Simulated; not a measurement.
Crystal: YbNi2.

```xyz
6
Lattice="0.0000 3.5495 3.5495 3.5495 0.0000 3.5495 3.5495 3.5495 0.0000" Properties=species:S:1:pos:R:3 pbc="T T T"
Yb    5.3243    5.3243    5.3243
Yb    3.5495    3.5495    3.5495
Ni    2.6621    0.8874    2.6621
Ni    2.6621    2.6621    0.8874
Ni    0.8874    2.6621    2.6621
Ni    0.8874    0.8874    0.8874
```

| Quantity | Value |
| --- | --- |
| Program | unnamed code |
| Task | relaxation of cell and atoms |
| Functional | PBE |
| Dispersion | D3(BJ) |
| Potentials or basis | built-in PAW |
| Cutoff | 420 eV (not typed: the program's choice for these potentials) |
| k mesh | 7 × 7 × 7 |
| Occupations | fermi-dirac, width 0.05 eV |
| Spin | collinear spin, ferromagnetic start |
| Starting moments | [1.0, 1.0, 1.0, 1.0, 1.0, 1.0] μB |

At the start: volume 14.91 Å³/atom.

Question: How do energy, volume and symmetry change on relaxing?

Answer: It ends after 4 steps and the volume is 14.50 Å³/atom (-2.7 %); space group Fd-3m (No. 227, to 0.05 Å); moment 0.00 μB per cell.

Step by step:
```csv
step,energy change (eV),largest force (eV/Å),volume (Å³)
1,0.0000,0.0000,89.44
2,-0.0248,0.0000,87.16
3,-0.0249,0.0000,87.00
4,-0.0243,0.0000,87.00
```

Final structure:
```cif
data_structure
_symmetry_space_group_name_H-M 'P 1'
_symmetry_Int_Tables_number 1
_cell_length_a 4.9737
_cell_length_b 4.9737
_cell_length_c 4.9737
_cell_angle_alpha 60.000
_cell_angle_beta 60.000
_cell_angle_gamma 60.000
_cell_volume 87.00
loop_
_atom_site_label
_atom_site_type_symbol
_atom_site_fract_x
_atom_site_fract_y
_atom_site_fract_z
_atom_site_occupancy
Yb1 Yb 0.75000 0.75000 0.75000 1
Yb2 Yb 0.50000 0.50000 0.50000 1
Ni1 Ni 0.12500 0.62500 0.12500 1
Ni2 Ni 0.12500 0.12500 0.62500 1
Ni3 Ni 0.62500 0.12500 0.12500 1
Ni4 Ni 0.12500 0.12500 0.12500 1
```

Caveat: the plane-wave basis is chosen anew once the cell has moved, so the energies of steps on either side of that aren't comparable; without U or exact exchange the f levels are misplaced, which can close gaps and shift moments and volumes; the starting moments weren't kept.

Time and hardware: the PBE+D3(BJ) cell relaxation behind this (6 atoms in its input) took 2.9 min of wall time on 2 threads of Intel Xeon at 2.5 GHz (Skylake/Cascade Lake), with a peak memory of 0.61 GiB. The command was `dft run input.yaml --threads 2 --pin off --max-ram 5632MiB --backend cpu --events-out ev --progress --plain --runs-dir out`. The host was shared with other jobs. The program was a development build.
